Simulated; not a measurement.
# Calculated 33S NMR of the central transition for Sc2S3

Cell: a computed structure from the Materials Project (it need not be an observed phase).

Space group Pna2_1 (No. 33); a = 6.7486, b = 6.1963, c = 9.5593 Å.

| site | Wyckoff | site symmetry | x | y | z |
| --- | --- | --- | --- | --- | --- |
| Sc1 | 4a | 1 | 0.6033 | 0.4550 | 0.5085 |
| Sc5 | 4a | 1 | 0.5031 | 0.9963 | 0.2612 |
| S9 | 4a | 1 | 0.8169 | 0.1719 | 0.6736 |
| S13 | 4a | 1 | 0.8215 | 0.1743 | 0.3415 |
| S17 | 4a | 1 | 0.5610 | 0.1608 | 0.0101 |

One atom of each set is listed.

Method: Kohn–Sham DFT, r2SCAN, plane waves and PAW, scalar-relativistic, 500 eV cutoff, Γ-centred 4×5×3 k-points, Fermi–Dirac smearing 0.02 eV.

33S has I = 3/2 and Q = -69.40 mb (Pyykkö 2018); at 23.5 T its Larmor frequency is ν₀ = 76.9 MHz. Only the quadrupole interaction is simulated: positions count from each site's isotropic chemical shift, and J coupling is left out, as are shift anisotropy and dipolar coupling, which fast spinning averages.

Task: Give C_Q, η, the quadrupolar product P_Q = |C_Q|(1 + η²/3)^½, the second-order isotropic shift and the breadth of the pattern (fast magic-angle spinning) for each S site.

Result: 

| site | first shell | C_Q (MHz) | η | P_Q (MHz) | δ_QIS (ppm) | breadth (kHz) |
| --- | --- | --- | --- | --- | --- | --- |
| S9 | 4 Sc at 2.49–2.77 Å | 5.45 | 0.66 | 5.83 | -144 | 25.5 |
| S13 | 4 Sc at 2.50–2.78 Å | 5.25 | 0.70 | 5.67 | -136 | 24.0 |
| S17 | 4 Sc at 2.60–2.64 Å | 5.75 | 0.61 | 6.11 | -158 | 28.0 |

δ_QIS = −(ν_Q²/30ν₀²)[I(I+1) − 3/4](1 + η²/3) × 10⁶ ppm with ν_Q = 3|C_Q|/[2I(2I−1)]; it falls as 1/B₀² in ppm, and the breadth as 1/B₀ in kHz.

The broadest static pattern spans 87 kHz. The table holds for spinning faster than that; slower spinning leaves sidebands.

Cost: the run behind this (20 atoms in its input) took 3.2 min (wall time) on one thread of Intel Xeon Platinum 8259CL (Skylake/Cascade Lake). Launch command: `dft run input.yaml --threads 1 --pin off --max-ram 2560MiB --backend cpu --events-out ev --progress --plain --runs-dir out`. The host was shared, so the time is rough. The program was a development build.
